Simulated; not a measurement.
LiPt, one cell by several methods

```
CELL_PARAMETERS angstrom
2.72800 0.00000 0.00000
-1.36400 2.36252 0.00000
0.00000 0.00000 4.22600
ATOMIC_POSITIONS crystal
Li 0.00000 0.00000 0.50000
Pt 0.66667 0.33333 0.00000
```

Atom numbers follow the list: Li1, Pt2.

The cell is COD entry 1523302, as deposited and not checked against the literature; nothing was relaxed.

Spin polarisation is left out, and whether a magnetic state lies lower isn't shown here.

No spin–orbit coupling, which matters for the heavy atoms here.

Methods: DFT, PBE, PAW with the program's default frozen-core files, scalar-relativistic; DFT, PBE, all-electron LAPW, scalar-relativistic.

For PAW: a Γ-centred 17×17×10 k mesh, Fermi–Dirac smearing of 0.03 eV, cutoff 420 eV, no spin polarisation. LAPW targets a basis error of 0.5 meV/atom. The runs share mesh, smearing and spin set-up. Plane-wave (PAW) pressures include the program's estimate of the Pulay term.

Stress and pressure are positive in compression.

Levels count from the Fermi level.

```tsv
quantity	PAW	LAPW
pressure (GPa)	3.41	3.39
stress xx (GPa)	4.31	4.28
stress zz (GPa)	1.61	1.62
highest filled level at M (eV)	-1.775	-1.778
lowest empty level at M (eV)	0.108	0.105
highest filled level at L (eV)	-1.904	-1.907
lowest empty level at L (eV)	0.407	0.409
highest filled level at A (eV)	-1.100	-1.103
lowest empty level at A (eV)	11.759	11.753
```

PAW's pressure differs from the LAPW value by +0.02 GPa.

Of two timed runs behind this (inputs of 2 atoms), the shorter took 39 s of wall time and the longer 2.6 min, on one thread of Arm Neoverse N1. Launch command: `dft run input.yaml --threads 1 --pin off --max-ram 2048MiB --backend cpu --events-out ev --progress --plain --runs-dir out`. The hosts were shared, so the times are rough. The program was a development build.
